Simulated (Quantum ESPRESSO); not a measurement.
CuI (Marshite): equation of state with PBE

Crystal: CuI (Marshite).

```
I Cu
1.0
     0.00000    3.03150    3.03150
     3.03150    0.00000    3.03150
     3.03150    3.03150    0.00000
I Cu
1 1
Direct
  0.00000 0.00000 0.00000
  0.75000 0.75000 0.75000
```

```yaml
Program: Quantum ESPRESSO 7.5
Task: equation of state
Functional: PBE
Potentials_or_basis: SSSP 1.3 efficiency PBE
Cutoff: 748 eV
Density_cutoff: 5987 eV
k_mesh: 8 × 8 × 8
Occupations: fermi-dirac, width 0.05 eV
Spin: no spin polarisation
Mixing_beta: 0.5
Most_SCF_iterations: 120
SCF_threshold: 4e-10 Ry
```

| Property | Result |
| --- | --- |
| Equilibrium volume | 28.26 Å³/atom |
| Bulk modulus | 39 GPa |
| Pressure derivative of the bulk modulus | 5.3 |

Energy against volume, from the lowest point:
| volume (Å³/atom) | energy (meV/atom) |
| --- | --- |
| 26.188 | 21.76 |
| 26.745 | 11.05 |
| 27.302 | 4.15 |
| 27.859 | 0.58 |
| 28.417 | 0.00 |
| 28.974 | 2.01 |
| 29.531 | 6.35 |

All runs of the series together: 3.7 min on 1 thread of Arm Neoverse V1 (shared host).

Caveat: the run has no spin polarisation. Zero-point motion and thermal expansion aren't in these numbers.
